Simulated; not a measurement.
## Sb: the effect of functional

Crystal: Sb.

```
Sb
1.0
    -1.87134    1.87134    1.87134
     1.87134   -1.87134    1.87134
     1.87134    1.87134   -1.87134
Sb
1
Cartesian
  0.0000 0.0000 0.0000
```

This isn't the form of Sb at room conditions, which is rhombohedral.

Alike in all runs:

```yaml
Program: an electronic-structure code
Task: band structure
Potentials_or_basis: all-electron LAPW, scalar-relativistic
Cutoff: 172 eV (chosen from the basis error)
Basis_error_allowed: 0.001 eV/atom
k_mesh: 10 × 10 × 10
Occupations: fermi-dirac, width 0.05 eV
Spin: no spin polarisation
```

```csv
functional,pressure (GPa)
PBEsol,0.0
LDA,-1.2
r2SCAN,?
```

Q: What does the run with functional r2SCAN give?

A: Pressure 2.5 GPa.

Run times: 3 timed runs behind this took 12 to 15 s of wall time each, on one thread of Intel Xeon at 2.5 GHz (Skylake/Cascade Lake). The hosts were shared, and the program was a development build.
